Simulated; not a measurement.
Computed with an electronic-structure code, not measured. Plane-wave DFT: an element X is put into a periodic supercell of the crystal below and the atoms relax. X is one of the candidates, and is told by the neutral defect's formation energy over the elements (uncorrected), its moments where the run had spin, and its relaxed neighbours, eight at most.

```
cell
1.0
     2.7562    1.5913    4.8457
    -2.7562    1.5913    4.8457
     0.0000   -3.1826    4.8457
In O
4 6
Direct
  0.6426 0.6426 0.6426
  0.8574 0.8574 0.8574
  0.3574 0.3574 0.3574
  0.1426 0.1426 0.1426
  0.0459 0.7500 0.4541
  0.7500 0.4541 0.0459
  0.4541 0.0459 0.7500
  0.9541 0.2500 0.5459
  0.5459 0.9541 0.2500
  0.2500 0.5459 0.9541
```

- host atoms in supercell: 40
- functional: PBEsol
- wave cutoff: 420 eV
- k mesh: 2, 2, 2
- k shift: 0.5, 0.5, 0.5 mesh steps
- gaussian smearing: 0.02 eV
- start displacement: 0 angstrom
- electrons started on: no chosen atoms
- candidate elements: Ca, Sc, Sr, Y, Ba, Lu
- found formation energy: -4.706 eV
- found largest move from host sites: 0.028 angstrom

```tsv
supercell vector	supercell times a (host cell vectors)	supercell times b (host cell vectors)	supercell times c (host cell vectors)
A	-1	1	1
B	1	-1	1
C	1	1	-1
```

```
change element  change kind  change place a (host cell vectors)  change place b (host cell vectors)  change place c (host cell vectors)
             X        on In                              0.6426                              0.6426                              0.6426
```

```tsv
found neighbour element	found neighbour distance (angstrom)
O	2.152
O	2.152
O	2.152
O	2.282
O	2.282
O	2.282
```

Problem. Which element is X?

Solution. Lu.

Caveats: the atoms kept the symmetry of the start, so a distorted state could lie lower; the supercell is small.

Timing: 4 timed runs behind this (inputs of 10 to 40 atoms) needed 3.4 to 21 s of wall time each, on 8 threads of Arm Neoverse V2. Among them: PBEsol single point (40 atoms), 3.4 s; PBEsol cell relaxation (10 atoms), 11 s; PBEsol relaxation (40 atoms), 21 s. Launch command: `dft run input.yaml --threads 8 --pin off --max-ram 16384MiB --backend cpu --events-out ev --progress --plain --runs-dir out`. This isn't a like-for-like benchmark. The machines were shared, so the times are rough. The program was a development build.
